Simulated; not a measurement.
# Choice of functional: Ti

```xyz
1
Lattice="-1.6410 1.6410 1.6410 1.6410 -1.6410 1.6410 1.6410 1.6410 -1.6410" Properties=species:S:1:pos:R:3 pbc="T T T"
Ti    0.0000    0.0000    0.0000
```

The structure is an experimental refinement, used without relaxation.

One fixed cell is solved with several functionals by LAPW (all electrons), scalar-relativistically. A positive pressure means that the functional wants a larger cell.

Numerical set-up: a Γ-centred 14×14×14 k mesh, Fermi–Dirac smearing of 0.05 eV, basis error target 0.25 meV/atom, no spin polarisation.

Q: One of the runs gave P (GPa) = -2.40, lowest level at Γ above −25 eV, from the valence-band top or, without a gap, the Fermi level (eV) = -5.88. Which setting was it?
A. r²SCAN
B. PBEsol
C. LDA
D. PBE

A: D. The full set:
```tsv
setting	P (GPa)	lowest level at Γ above −25 eV, from the valence-band top or, without a gap, the Fermi level (eV)
PBE	-2.40	-5.88
LDA	-10.80	-5.82
PBEsol	-6.66	-5.89
r²SCAN	-2.89	-6.33
```

Timing: 4 timed runs behind this took 6.4 to 8.1 s of wall time each, on one thread (processor not recorded). The program was a development build.
